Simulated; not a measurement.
**InAgS₂: frozen-core PAW against all-electron methods**

```yaml
crystal:
  lattice:
    - [1.87995, 1.08539, 6.45476]
    - [-1.87995, 1.08539, 6.45476]
    - [0.00000, -2.17077, 6.45476]
  atoms:
    - { symbol: In, position: [0.00000, 0.00000, 0.00000] }
    - { symbol: Ag, position: [0.50000, 0.50000, 0.50000] }
    - { symbol: S, position: [0.73500, 0.73500, 0.73500] }
    - { symbol: S, position: [0.26500, 0.26500, 0.26500] }
```

Atoms are numbered in the order listed.

The cell comes from COD entry 7209342, which wasn't checked; take it as a given geometry.

No spin–orbit coupling, which matters for the heavy atoms here.

Methods: DFT, PBE, PAW with the program's default frozen-core files, scalar-relativistic; DFT, PBE, all-electron LAPW, scalar-relativistic.

For PAW: a Γ-centred 8×8×8 k mesh, Fermi–Dirac smearing of 0.02 eV, cutoff 420 eV, no spin polarisation. LAPW targets a basis error of 1 meV/atom. The runs share mesh, smearing and spin set-up. Plane-wave (PAW) pressures include the program's estimate of the Pulay term.

Stress and pressure are positive in compression.

Levels count from the top of the valence band.

PAW results:

```json
{"quantity": "pressure (GPa)", "PAW": "7.17"}
{"quantity": "stress xx (GPa)", "PAW": "7.01"}
{"quantity": "stress zz (GPa)", "PAW": "7.49"}
{"quantity": "force on S3, z (eV/Å)", "PAW": "1.901"}
{"quantity": "band gap (eV)", "PAW": "0.573"}
{"quantity": "highest filled level at T (eV)", "PAW": "-0.931"}
{"quantity": "lowest empty level at T (eV)", "PAW": "2.618"}
{"quantity": "highest filled level at S2 (eV)", "PAW": "-1.019"}
{"quantity": "lowest empty level at S2 (eV)", "PAW": "2.735"}
{"quantity": "highest filled level at H2 (eV)", "PAW": "-1.036"}
{"quantity": "lowest empty level at H2 (eV)", "PAW": "2.968"}
```

(1) What does all-electron LAPW give for the same quantities?

Answers

(1) 
```
                       quantity    LAPW
                 pressure (GPa)    7.18
                stress xx (GPa)    7.02
                stress zz (GPa)    7.49
          force on S3, z (eV/Å)   1.902
                  band gap (eV)   0.574
 highest filled level at T (eV)  -0.930
   lowest empty level at T (eV)   2.620
highest filled level at S2 (eV)  -1.018
  lowest empty level at S2 (eV)   2.737
highest filled level at H2 (eV)  -1.035
  lowest empty level at H2 (eV)   2.970
```

Time and hardware: of two timed runs behind this (inputs of 4 atoms), the shorter needed 53 s of wall time and the longer 74 s, on one thread (processor not recorded). The program was a development build.
